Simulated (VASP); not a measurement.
# TlBiTe2: band structure with PBEsol

The system is TlBiTe2.

```
Bi Tl Te
1.0
     2.26333    1.30673    7.70588
    -2.26333    1.30673    7.70588
     0.00000   -2.61347    7.70588
Bi Tl Te
1 1 2
Direct
  0.50000 0.50000 0.50000
  0.00000 0.00000 0.00000
  0.25000 0.25000 0.25000
  0.75000 0.75000 0.75000
```

```
Program                : VASP 6.6.1
Task                   : band structure
Functional             : PBEsol
Potentials or basis    : VASP PAW PBE potentials, release 64 (Bi_d, Tl_d, Te)
Cutoff                 : 520 eV
k mesh                 : 8 × 8 × 8
Occupations            : gaussian, width 0.02 eV
Spin                   : no spin polarisation
Ladder                 : free
Further INCAR settings : ALGO = Fast; EDIFF = 1e-06; NBANDS = 28
```

The band gap on the k mesh is 0.15 eV, indirect (least direct gap 0.27 eV) and the band gap along the path is 0.15 eV, indirect (least direct gap 0.27 eV).

Levels at the corners of the path, in eV from the valence-band top:
```csv
point,band 16,band 17,band 18,band 19,band 20,band 21,band 22,band 23,band 24,band 25
Γ,-1.81,-1.81,-1.12,-1.12,0.00,0.27,0.63,0.63,3.94,4.26
L,-3.28,-2.83,-2.33,-2.23,-2.08,2.00,2.12,3.19,3.20,4.03
L,-3.28,-2.83,-2.33,-2.23,-2.08,2.00,2.12,3.19,3.20,4.03
B1,-4.02,-3.19,-2.59,-1.75,-1.44,1.48,1.69,2.60,3.97,4.70
B,-4.02,-3.19,-2.59,-1.75,-1.44,1.48,1.69,2.60,3.97,4.70
Z,-1.74,-1.36,-1.31,-1.31,-0.98,1.05,1.05,1.46,2.59,3.43
Z,-1.74,-1.36,-1.31,-1.31,-0.98,1.05,1.05,1.46,2.59,3.43
Γ,-1.81,-1.81,-1.12,-1.12,0.00,0.27,0.63,0.63,3.94,4.26
Γ,-1.81,-1.81,-1.12,-1.12,0.00,0.27,0.63,0.63,3.94,4.26
X,-3.73,-3.47,-2.39,-2.11,-0.81,0.73,2.26,2.38,4.27,4.33
Q,-3.73,-3.47,-2.39,-2.11,-0.81,0.73,2.26,2.38,4.27,4.33
F,-3.40,-3.18,-1.33,-1.21,-0.25,0.15,0.62,0.72,2.95,5.09
F,-3.40,-3.18,-1.33,-1.21,-0.25,0.15,0.62,0.72,2.95,5.09
P1,-3.28,-3.12,-2.05,-1.42,-0.84,0.72,0.99,1.55,3.06,4.83
P1,-3.28,-3.12,-2.05,-1.42,-0.84,0.72,0.99,1.55,3.06,4.83
Z,-1.74,-1.36,-1.31,-1.31,-0.98,1.05,1.05,1.46,2.59,3.43
L,-3.28,-2.83,-2.33,-2.23,-2.08,2.00,2.12,3.19,3.20,4.03
P,-3.28,-3.12,-2.05,-1.42,-0.84,0.72,0.99,1.55,3.06,4.83
```

Run time: 33 min on 1 thread of Intel(R) Xeon(R) Platinum 8375C CPU @ 2.90GHz (Ice Lake) (shared host), peak memory 0.8 GiB.

Caveat: the log is that of the step along the path at fixed density, whose energy, stress, charges and moments have no meaning; spin-orbit coupling is left out, which as a rule narrows the gap of such compounds by several tenths of an eV.
